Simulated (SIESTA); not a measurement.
Set up this calculation in SIESTA 5.4.2, as the native input.

```yaml
Task: relaxation of cell and atoms
Functional: PBE
Potentials_or_basis: PseudoDojo 0.4 standard (PBE files)
Basis: SZ (energy shift 0.002 Ry)
Grid_cutoff: 800 Ry
Energy_shift: 0.002 Ry
k_mesh: 4 × 4 × 4
Occupations: fermi-dirac, width 0.05 eV
Spin: no spin polarisation
optimiser: Broyden
force_tolerance: 0.01 eV/Å
```

The system is ZrO2.

```
CELL_PARAMETERS angstrom
5.14870 0.00000 0.00000
0.00000 5.20230 0.00000
-0.84776 0.00000 5.25516
ATOMIC_POSITIONS crystal
Zr 0.27620 0.46030 0.70900
Zr 0.72380 0.96030 0.79100
Zr 0.72380 0.53970 0.29100
Zr 0.27620 0.03970 0.20900
O 0.06940 0.16850 0.84630
O 0.93060 0.66850 0.65370
O 0.93060 0.83150 0.15370
O 0.06940 0.33150 0.34630
O 0.44900 0.74410 0.97920
O 0.55100 0.24410 0.52080
O 0.55100 0.25590 0.02080
O 0.44900 0.75590 0.47920
```

One way to write it, as run:

ZrO2.fdf

```
SystemName                      ZrO2
SystemLabel                     ZrO2
NumberOfSpecies                 2
NumberOfAtoms                   12
%block ChemicalSpeciesLabel
  1  40 Zr
  2   8 O
%endblock ChemicalSpeciesLabel

LatticeConstant                 1.0 Ang
%block LatticeVectors
     5.1487000000     0.0000000000     0.0000000000
     0.0000000000     5.2023000000     0.0000000000
    -0.8477618041     0.0000000000     5.2551587544
%endblock LatticeVectors
AtomicCoordinatesFormat         Fractional
%block AtomicCoordinatesAndAtomicSpecies
     0.2762000000     0.4603000000     0.7090000000  1  Zr
     0.7238000000     0.9603000000     0.7910000000  1  Zr
     0.7238000000     0.5397000000     0.2910000000  1  Zr
     0.2762000000     0.0397000000     0.2090000000  1  Zr
     0.0694000000     0.1685000000     0.8463000000  2  O
     0.9306000000     0.6685000000     0.6537000000  2  O
     0.9306000000     0.8315000000     0.1537000000  2  O
     0.0694000000     0.3315000000     0.3463000000  2  O
     0.4490000000     0.7441000000     0.9792000000  2  O
     0.5510000000     0.2441000000     0.5208000000  2  O
     0.5510000000     0.2559000000     0.0208000000  2  O
     0.4490000000     0.7559000000     0.4792000000  2  O
%endblock AtomicCoordinatesAndAtomicSpecies

%block kgrid.MonkhorstPack
    4   0   0  0.0
    0   4   0  0.0
    0   0   4  0.0
%endblock kgrid.MonkhorstPack
XC.Functional                   GGA
XC.Authors                      PBE
PAO.BasisSize                   SZ
PAO.EnergyShift                 0.002 Ry
Mesh.Cutoff                     800 Ry
OccupationFunction              FD
ElectronicTemperature           0.05 eV
MaxSCFIterations                120
SCF.MustConverge                false
SCF.Mixer.Method                Pulay
SCF.Mixer.Weight                0.25
SCF.Mixer.History               8
SCF.DM.Tolerance                5.0e-05
SCF.H.Tolerance                 1.0e-03 eV
WriteForces                     true
Charge.Mulliken                 end
MD.TypeOfRun                    Broyden
MD.Steps                        40
MD.MaxForceTol                  0.01 eV/Ang
MD.MaxDispl                     0.1 Ang
WriteCoorStep                   true
AtomCoorFormatOut               Fractional
MD.VariableCell                 true
MD.MaxStressTol                 0.1 GPa
```

Potentials or basis: PseudoDojo 0.4 standard (PBE files), SZ (energy shift 0.002 Ry).

Launch:

```bash
$ siesta ZrO2.fdf > ZrO2.out 2>&1
```

It gave:

```yaml
Relaxed_volume: 12.06 Å³/atom
Relaxed_cell: a = 5.167 Å, b = 5.257 Å, c = 5.399 Å, α = 90.00°, β = 99.35°, γ = 90.00°
Space_group_after_relaxing_to_0.05_Å: P2_1/c (No. 14)
Energy_gained_by_relaxing: 11.3 meV/atom
Ionic_steps: 7
Pressure_after_relaxing: 0.0 GPa
Largest_force_after_relaxing: 0.010 eV/Å
Band_gap_on_the_k_mesh: 2.72 eV, indirect (least direct gap 2.80 eV)
```

Caveat: the basis has no polarisation orbitals; the basis of atomic orbitals isn't converged, which shifts pressures, moduli and gaps.

Wall time 6.8 min on 1 thread of Arm Neoverse V1 (shared host), peak memory 0.6 GiB.
